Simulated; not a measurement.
## Sr on a Zn site in ZnS

All numbers are calculated (PBEsol, no spin polarisation, no spin-orbit coupling; PAW set soft_2, 420 eV, k-mesh 2×2×2 shifted by half a step), not measured.

The relaxed host crystal (Kohn–Sham gap 2.09 eV):

```
Zn S
1.0
     0.00000    2.67807    2.67807
     2.67807    0.00000    2.67807
     2.67807    2.67807    0.00000
Zn S
1 1
Direct
  0.00000 0.00000 0.00000
  0.25000 0.25000 0.25000
```

Supercell of 32 atoms, rows of the matrix [[1,1,-3],[1,1,1],[1,-3,1]] times the cell vectors; Sr on a Zn site at (0.000, 0.000, 0.000) in fractions of the cell above. Atoms are relaxed at the host's cell.

**Question.** How does the lattice relax around the defect, and where do the electrons go?

**Answer.** Distances from the Sr atom (Å), by shell of the perfect crystal:

```
shell  perfect crystal  relaxed, charge 0
  4 S             2.32               2.71
```

```
charge  gap of the cell on the mesh (eV)           carriers
     0                              3.63  none in the bands
```

On this mesh the host's own supercell has a gap of 3.74 eV.

Formation energy of the neutral defect: -0.97 eV, taking atoms from and to the elements' standard states (no corrections for gases), so it belongs to those chemical potentials alone.

A negative value doesn't mean that the atoms enter by themselves: with the elements as reservoirs, compounds of them would form first.

Caveats: semilocal functionals make gaps too small, which shifts levels too; small supercell, so energies and levels can be off by tenths of an eV; the atoms kept the symmetry of the start, so a distorted state could lie lower.

Strontium pushes its four nearest sulfur neighbours outward, from 2.32 to 2.71 Å, as expected when a large alkaline-earth ion replaces the much smaller Zn ion. Both metals are divalent, so the substitution is isovalent: Sr gives its two valence electrons to sulfur-derived states, which explains the absence of band carriers in the neutral cell.

The cell gaps of 3.63 and 3.74 eV far exceed the host's 2.09 eV because the shifted mesh misses the zone centre, where zincblende ZnS has its direct gap. Their small difference is therefore no measure of how Sr changes the optical gap.

The negative formation energy probably reflects the stronger, more ionic bonding of sulfur to electropositive Sr, which outweighs the elastic cost of the misfit. It says little about solubility, for which SrS is the natural reference. Because that sulfide prefers the octahedral coordination of rock salt to the tetrahedral site offered here, Sr uptake is probably limited by phase separation.

Time and hardware: 4 of the runs behind this (inputs of 2 to 32 atoms) took 0.79 to 33 s of wall time each, on 8 threads of Arm Neoverse V2. For example: PBEsol cell relaxation (2 atoms), 1.5 s; PBEsol single point (32 atoms), 6.4 s; PBEsol relaxation (32 atoms), 33 s. Launch command: `dft run input.yaml --threads 8 --pin off --max-ram 16384MiB --backend cpu --events-out ev --progress --plain --runs-dir out`. The times give a sense of scale, and aren't a controlled comparison. The machines were shared, so the times are rough. The program was a development build.
